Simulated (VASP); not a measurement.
# CuI (P4/nmm) in VASP: a series of runs

Runs on CuI. Level: PBE. Tasks: single point.

All numbers are computed with VASP 6.6.1; they aren't measurements. Logs are shortened: lines on timing, memory, paths and dates and some standing lists are left out, and cuts for length are marked.

**1. The structure**

It takes space group P4/nmm (No. 129, tetragonal). Conventional cell: a = 4.090 Å, b = 4.090 Å, c = 6.551 Å, α = 90.00°, β = 90.00°, γ = 90.00°. Around I (site symmetry 4mm) lie 4 Cu at 2.65 Å. Cu (site symmetry -4m2) has 4 I at 2.65 Å and 4 Cu at 2.89 Å as nearest neighbours.

Measurements of this composition are mostly on another form, of space group No. 216.

**2. Single point, PBE**

File INCAR:

```
SYSTEM = CuI
PREC     = Accurate       ! precision mode
ENCUT    = 460            ! plane-wave cutoff, eV
EDIFF    = 1E-6           ! SCF threshold, eV
ISMEAR   = 0              ! smearing method
SIGMA    = 0.05           ! smearing width, eV
LREAL    = .False.        ! projectors in reciprocal space
LASPH    = .True.         ! aspherical terms in the spheres
NELM     = 100            ! most SCF steps
ALGO     = Normal         ! electronic algorithm
ISIF     = 2              ! what is computed and relaxed
LWAVE    = .False.        ! write WAVECAR
LCHARG   = .False.        ! write CHGCAR
GGA      = PE             ! functional
NBANDS   = 26             ! bands
ADDGRID  = .False.
```

File KPOINTS:

```
Automatic mesh
0
Gamma
  8 8 5
  0 0 0
```

File POSCAR:

```
CuI
1.0
    4.0901961900      0.0000000000      0.0000000000
    0.0000000000      4.0901961900      0.0000000000
    0.0000000000      0.0000000000      6.5514580400
I Cu
2 2
Direct
    0.0121840000      0.4757450000      0.7465020000
    0.5096310000     -0.0232460000      0.2621510000
    0.0134950000     -0.0089700000     -0.0003610000
    0.4915550000      0.5177940000      0.0062190000
```

Potentials or basis: VASP PAW PBE potentials, release 64 (I, Cu).

The run is started by

```
$ cat potpaw_PBE.64/I/POTCAR potpaw_PBE.64/Cu/POTCAR > POTCAR
$ mpirun -np 1 vasp_std > vasp.out
```

OUTCAR:

```text
SYSTEM = CuI
   PREC = Accurate
   ENCUT = 460
   EDIFF = 1E-6
   ISMEAR = 0
   LREAL = .False.
   LASPH = .True.
   NELM = 100
   ISIF = 2
   GGA = PE

 Found    162 irreducible k-points:

 Following reciprocal coordinates:
            Coordinates               Weight
  0.000000  0.000000  0.000000      1.000000
  0.125000  0.000000  0.000000      2.000000
  0.000000  0.125000  0.000000      2.000000
  0.250000  0.000000  0.000000      2.000000
  0.000000  0.250000  0.000000      2.000000
  0.375000  0.000000  0.000000      2.000000
   k-points           NKPTS =    162   k-points in BZ     NKDIM =    162   number of bands    NBANDS=     26
   number of dos      NEDOS =    301   number of ions     NIONS =      4
   total plane-waves  NPLWV =  43200
   dimension x,y,z NGX =    30 NGY =   30 NGZ =   48
   dimension x,y,z NGXF=    60 NGYF=   60 NGZF=   96
   ions per type =               2   2
   NGX,Y,Z   is equivalent  to a cutoff of  12.19, 12.19, 12.18 a.u.
   NGXF,Y,Z  is equivalent  to a cutoff of  24.39, 24.39, 24.36 a.u.
 SYSTEM =  CuI
   PREC   = accura    normal or accurate (medium, high low for compatibility)
   ISTART =      0    job   : 0-new  1-cont  2-samecut
   ICHARG =      2    charge: 1-file 2-atom 10-const
   ISPIN  =      1    spin polarized calculation?
   LNONCOLLINEAR =      F non collinear calculations
   LSORBIT =      F    spin-orbit coupling
   LASPH  =      T    aspherical Exc in radial PAW
   ENCUT  =  460.0 eV  33.81 Ry    5.81 a.u.   7.15  7.15 11.46*2*pi/ulx,y,z
   NELM   =    100;   NELMIN=  2; NELMDL= -5     # of ELM steps
   EDIFF  = 0.1E-05   stopping-criterion for ELM
   LREAL  =      F    real-space projection
   EDIFFG = 0.1E-04   stopping-criterion for IOM
   NSW    =      0    number of steps for IOM
   IBRION =     -1    ionic relax: 0-MD 1-quasi-New 2-CG
   NFREE  =      0    steps in history (QN), initial steepest desc. (CG)
   ISIF   =      2    stress and relaxation
   ISYM   =      2    0-nonsym 1-usesym 2-fastsym
   POTIM  = 0.5000    time-step for ionic-motion
   TEBEG  =    0.0;   TEEND  =   0.0 temperature during run
   PSTRESS=    0.0 pullay stress
   NELECT =      36.0000    total number of electrons
   NUPDOWN=      -1.0000    fix difference up-down
   EMIN   =  10.00;   EMAX   =-10.00  energy-range for DOS
   EFERMI =   0.00;   METHOD = LEGACY
   ISMEAR =     0;   SIGMA  =   0.05  broadening in eV -4-tet -1-fermi 0-gaus
   EFERMI_NEDOS =   21; number of points for ismear=-14 and -15
   IALGO  =     38    algorithm
   IMIX   =      4    mixing-type and parameters
     AMIX     =   0.40;   BMIX     =  1.00
     AMIX_MAG =   1.60;   BMIX_MAG =  1.00
  volume/ion in A,a.u.               =      27.40       184.91
  Fermi-wavevector in a.u.,A,eV,Ry     =   1.129536  2.134514 17.359028  1.275853
  Thomas-Fermi vector in A             =   2.266230
   LORBIT       =      0    0 simple, 1 ext, 2 COOP (PROOUT), +10 PAW based schemes
   GGA     = PE    functional components
   LHFCALC =     F    Hartree Fock is set to
   AEXX    =    0.0000 exact exchange contribution
   IVDW    =     0    specifies the selected vdW correction
   LEPSILON=     F    determine dielectric tensor
   LRPA    =     F    only Hartree local field effects (RPA)
 non-spin polarized calculation
 Gauss-broadening in eV      SIGMA  =   0.05
  energy-cutoff  :      460.00
  volume of cell :      109.60
 maximum number of plane-waves:      2476
 NGX is ok and might be reduce to    30
   NGX = 15   NGY = 15   NGZ = 23

 number of electron      36.0000009 magnetization

 Free energy of the ion-electron system (eV)
  ---------------------------------------------------
  ext. energy  EPLUGINS =         0.00000000
  ---------------------------------------------------
  free energy    TOTEN  =       -11.05080318 eV

  energy without entropy =      -11.05080318  energy(sigma->0) =      -11.05080318

 E-fermi :   4.6002     XC(G=0):  -8.9797

 val. band max:        4.3930906183   @ k =   0.0000   0.0000   0.0000
 cond. band min:       6.0610693591   @ k =   0.0000   0.0000   0.0000
 fundamental gap:      1.6679787409
 Fermi energy:         4.6002252897

 k-point     1 :       0.0000    0.0000    0.0000
  band No.  band energies     occupation
      1      -9.4831      2.00000
      2      -8.7994      2.00000
      3      -1.3660      2.00000
      4       0.6214      2.00000
      5       0.8340      2.00000
      6       0.8816      2.00000
[... 18 lines left out ...]
     25      12.8223      0.00000
     26      13.1402      0.00000

 k-point     2 :       0.1250    0.0000    0.0000
  band No.  band energies     occupation
      1      -9.4254      2.00000
      2      -8.7850      2.00000
      3      -1.2676      2.00000
      4       0.5875      2.00000
      5       0.6902      2.00000
      6       0.8592      2.00000
[... 18 lines left out ...]
     25      12.7289      0.00000
     26      13.0844      0.00000

 k-point     3 :       0.0000    0.1250    0.0000
  band No.  band energies     occupation
      1      -9.4250      2.00000
      2      -8.7845      2.00000
      3      -1.2670      2.00000
      4       0.5705      2.00000
      5       0.6615      2.00000
      6       0.8497      2.00000
[... 18 lines left out ...]
     25      12.7275      0.00000
     26      13.0729      0.00000

 k-point     4 :       0.2500    0.0000    0.0000
  band No.  band energies     occupation
      1      -9.2695      2.00000
      2      -8.7617      2.00000
      3      -1.0013      2.00000
      4       0.1075      2.00000
      5       0.2448      2.00000
      6       0.7078      2.00000
[... 18 lines left out ...]
     25      11.7155      0.00000
     26      12.4171      0.00000

 k-point     5 :       0.0000    0.2500    0.0000
  band No.  band energies     occupation
      1      -9.2677      2.00000
      2      -8.7598      2.00000
      3      -1.0014      2.00000
      4       0.0576      2.00000
      5       0.2114      2.00000
      6       0.7202      2.00000
[... 18 lines left out ...]
     25      11.7117      0.00000
     26      12.3747      0.00000

 k-point     6 :       0.3750    0.0000    0.0000
  band No.  band energies     occupation
      1      -9.0653      2.00000
      2      -8.7780      2.00000
      3      -0.7354      2.00000
      4      -0.4568      2.00000
      5      -0.0478      2.00000
      6       0.5459      2.00000
[... 18 lines left out ...]
     25      11.3633      0.00000
     26      11.6070      0.00000

 [... further k-points ...]

------------------------ aborting loop because EDIFF is reached ----------------------------------------

  FORCE on cell =-STRESS in cart. coord.  units (eV):
  Direction    XX          YY          ZZ          XY          YZ          ZX
  --------------------------------------------------------------------------------------
  -------------------------------------------------------------------------------------
  Total        0.7085424      1.2685888      1.2285415      0.0137677      0.4680631      0.4096100
  in kB       10.3573860     18.5440760     17.9586702      0.2012545      6.8420888      5.9876286
  external PRESSURE =      15.6200441 kB  Pullay stress =       0.0000000 kB

 VOLUME and BASIS-vectors are now :
 -----------------------------------------------------------------------------
  energy-cutoff  :      460.00
  volume of cell :      109.60
      direct lattice vectors                 reciprocal lattice vectors
     4.090196190  0.000000000  0.000000000     0.244487050  0.000000000  0.000000000
     0.000000000  4.090196190  0.000000000     0.000000000  0.244487050  0.000000000
     0.000000000  0.000000000  6.551458040     0.000000000  0.000000000  0.152637778

 POSITION                                       TOTAL-FORCE (eV/Angst)
 -----------------------------------------------------------------------------------
      0.04983      1.94589      4.89068        -0.160825      0.047761     -0.184283
      2.08449      3.99512      1.71747         0.088582      0.330123      0.226804
      0.05520      4.05351      6.54909        -0.049870     -0.082086      0.107773
      2.01056      2.11788      0.04074         0.122113     -0.295798     -0.150295
 -----------------------------------------------------------------------------------
    total drift:                               -0.001202      0.000801     -0.000874

  FREE ENERGIE OF THE ION-ELECTRON SYSTEM (eV)
  ---------------------------------------------------
  free  energy   TOTEN  =       -11.0508031773 eV

  energy  without entropy=      -11.0508031773  energy(sigma->0) =      -11.05080318
```

Wall time 3.5 min (1 thread of AMD EPYC 9R45 (Zen 5), shared host); peak memory 0.41 GiB.

These settings aren't checked as converged: the numbers below hold their error.

What came out:

* Free energy: -11.0508 eV
* Pressure: 1.6 GPa
* Largest force: 0.410 eV/Å
* Band gap on the k mesh: 1.67 eV, direct

Caveat: spin-orbit coupling is left out, which moves the levels of the heavy elements; an odd mesh through Γ misses points on the zone boundary, where band edges often lie.

**3. Single point, PBE**

INCAR, as its differences from that of step 2:

```diff
@@ -4,3 +4,3 @@
 EDIFF    = 1E-6           ! SCF threshold, eV
-ISMEAR   = 0              ! smearing method
+ISMEAR   = -5             ! smearing method
 SIGMA    = 0.05           ! smearing width, eV
```

KPOINTS is that of step 2.

File POSCAR:

```
CuI
1.0
    4.0901961900      0.0000000000      0.0000000000
    0.0000000000      4.0901961900      0.0000000000
    0.0000000000      0.0000000000      6.5514580400
I Cu
2 2
Direct
    0.0000000000      0.5000000000      0.7430343600
    0.5000000000      0.0000000000      0.2569656400
    0.0000000000      0.0000000000      0.0000000000
    0.5000000000      0.5000000000      0.0000000000
```

Potentials or basis: VASP PAW PBE potentials, release 64 (I, Cu).

The run is started by

```
$ cat potpaw_PBE.64/I/POTCAR potpaw_PBE.64/Cu/POTCAR > POTCAR
$ mpirun -np 1 vasp_std > vasp.out
```

Wall time 58 s (1 thread of AMD EPYC 9R45 (Zen 5), shared host); peak memory 0.22 GiB.

The run converged, but some of its settings lie outside the range that counts as converged, so its numbers aren't taken as properties of the crystal.

What came out:

- Free energy: -11.0827 eV
- Pressure: 1.3 GPa
- Largest force: 0.155 eV/Å
- Band gap on the k mesh: 1.62 eV, direct

Caveat: spin-orbit coupling is left out, which moves the levels of the heavy elements; an odd mesh through Γ misses points on the zone boundary, where band edges often lie; this functional lacks dispersion, which binds the layers, so the pressure and a relaxed spacing across them are unreliable.

**4. Single point, PBE**

INCAR is that of step 3.

KPOINTS is that of step 3.

File POSCAR:

```
CuI
1.0
    4.0901961900      0.0000000000      0.0000000000
    0.0000000000      4.0901961900      0.0000000000
    0.0000000000      0.0000000000      6.5514580400
I Cu
2 2
Direct
    0.0121840000      0.4757450000      0.7465020000
    0.5096310000     -0.0232460000      0.2621510000
    0.0134950000     -0.0089700000     -0.0003610000
    0.4915550000      0.5177940000      0.0062190000
```

Potentials or basis: VASP PAW PBE potentials, release 64 (I, Cu).

The run is started by

```
$ cat potpaw_PBE.64/I/POTCAR potpaw_PBE.64/Cu/POTCAR > POTCAR
$ mpirun -np 1 vasp_std > vasp.out
```

OUTCAR:

```text
SYSTEM = CuI
   PREC = Accurate
   ENCUT = 460
   EDIFF = 1E-6
   ISMEAR = -5
   LREAL = .False.
   LASPH = .True.
   NELM = 100
   ISIF = 2
   GGA = PE

 Found    162 irreducible k-points:

 Following reciprocal coordinates:
            Coordinates               Weight
  0.000000  0.000000  0.000000      1.000000
  0.125000  0.000000  0.000000      2.000000
  0.000000  0.125000  0.000000      2.000000
  0.250000  0.000000  0.000000      2.000000
  0.000000  0.250000  0.000000      2.000000
  0.375000  0.000000  0.000000      2.000000
   k-points           NKPTS =    162   k-points in BZ     NKDIM =    162   number of bands    NBANDS=     26
   number of dos      NEDOS =    301   number of ions     NIONS =      4
   total plane-waves  NPLWV =  43200
   dimension x,y,z NGX =    30 NGY =   30 NGZ =   48
   dimension x,y,z NGXF=    60 NGYF=   60 NGZF=   96
   ions per type =               2   2
   NGX,Y,Z   is equivalent  to a cutoff of  12.19, 12.19, 12.18 a.u.
   NGXF,Y,Z  is equivalent  to a cutoff of  24.39, 24.39, 24.36 a.u.
 SYSTEM =  CuI
   PREC   = accura    normal or accurate (medium, high low for compatibility)
   ISTART =      0    job   : 0-new  1-cont  2-samecut
   ICHARG =      2    charge: 1-file 2-atom 10-const
   ISPIN  =      1    spin polarized calculation?
   LNONCOLLINEAR =      F non collinear calculations
[... 57 lines left out ...]
 cond. band min:       6.0610693591   @ k =   0.0000   0.0000   0.0000
 fundamental gap:      1.6679787409
 Fermi energy:         4.4332604243

 k-point     1 :       0.0000    0.0000    0.0000
  band No.  band energies     occupation
      1      -9.4831      2.00000
      2      -8.7994      2.00000
      3      -1.3660      2.00000
      4       0.6214      2.00000
      5       0.8340      2.00000
      6       0.8816      2.00000
[... 163 lines left out ...]
     25      11.3633      0.00000
     26      11.6070      0.00000

 [... further k-points ...]

------------------------ aborting loop because EDIFF is reached ----------------------------------------

  FORCE on cell =-STRESS in cart. coord.  units (eV):
  Direction    XX          YY          ZZ          XY          YZ          ZX
  --------------------------------------------------------------------------------------
  -------------------------------------------------------------------------------------
  Total        0.7085424      1.2685888      1.2285415      0.0137677      0.4680631      0.4096100
  in kB       10.3573859     18.5440759     17.9586704      0.2012548      6.8420893      5.9876285
  external PRESSURE =      15.6200441 kB  Pullay stress =       0.0000000 kB

 VOLUME and BASIS-vectors are now :
 -----------------------------------------------------------------------------
  energy-cutoff  :      460.00
  volume of cell :      109.60
      direct lattice vectors                 reciprocal lattice vectors
     4.090196190  0.000000000  0.000000000     0.244487050  0.000000000  0.000000000
     0.000000000  4.090196190  0.000000000     0.000000000  0.244487050  0.000000000
     0.000000000  0.000000000  6.551458040     0.000000000  0.000000000  0.152637778

 POSITION                                       TOTAL-FORCE (eV/Angst)
 -----------------------------------------------------------------------------------
      0.04983      1.94589      4.89068        -0.160825      0.047761     -0.184283
      2.08449      3.99512      1.71747         0.088582      0.330123      0.226804
      0.05520      4.05351      6.54909        -0.049870     -0.082086      0.107773
      2.01056      2.11788      0.04074         0.122113     -0.295798     -0.150295
 -----------------------------------------------------------------------------------
    total drift:                               -0.001202      0.000801     -0.000874

  FREE ENERGIE OF THE ION-ELECTRON SYSTEM (eV)
  ---------------------------------------------------
  free  energy   TOTEN  =       -11.0508031773 eV

  energy  without entropy=      -11.0508031773  energy(sigma->0) =      -11.05080318
```

Wall time 3.6 min (1 thread of AMD EPYC 9R45 (Zen 5), shared host); peak memory 0.42 GiB.

These settings aren't checked as converged: the numbers below hold their error.

What came out:

- Free energy: -11.0508 eV
- Pressure: 1.6 GPa
- Largest force: 0.410 eV/Å
- Band gap on the k mesh: 1.67 eV, direct

Caveat: spin-orbit coupling is left out, which moves the levels of the heavy elements; an odd mesh through Γ misses points on the zone boundary, where band edges often lie.

**5. Single point, PBE**

INCAR, as its differences from that of step 4:

```diff
@@ -2,5 +2,5 @@
 PREC     = Accurate       ! precision mode
-ENCUT    = 460            ! plane-wave cutoff, eV
+ENCUT    = 520            ! plane-wave cutoff, eV
 EDIFF    = 1E-6           ! SCF threshold, eV
-ISMEAR   = -5             ! smearing method
+ISMEAR   = 0              ! smearing method
 SIGMA    = 0.05           ! smearing width, eV
```

KPOINTS is that of step 4.

File POSCAR:

```
CuI
1.0
    4.0901961900      0.0000000000      0.0000000000
    0.0000000000      4.0901961900      0.0000000000
    0.0000000000      0.0000000000      6.5514580400
I Cu
2 2
Direct
    0.0000000000      0.5000000000      0.7430343600
    0.5000000000      0.0000000000      0.2569656400
    0.0000000000      0.0000000000      0.0000000000
    0.5000000000      0.5000000000      0.0000000000
```

The run is started by

```
$ cat potpaw_PBE.64/I/POTCAR potpaw_PBE.64/Cu/POTCAR > POTCAR
$ mpirun -np 1 vasp_std > vasp.out
```

It took 71 s on 1 thread of AMD EPYC 9R45 (Zen 5), shared host; peak memory 0.24 GiB.

The run converged, but some of its settings lie outside the range that counts as converged, so its numbers aren't taken as properties of the crystal.

Results:

```
Free energy            : -11.0838 eV
Pressure               : 1.4 GPa
Largest force          : 0.154 eV/Å
Band gap on the k mesh : 1.62 eV, direct
```

Caveat: spin-orbit coupling is left out, which moves the levels of the heavy elements; an odd mesh through Γ misses points on the zone boundary, where band edges often lie; this functional lacks dispersion, which binds the layers, so the pressure and a relaxed spacing across them are unreliable.
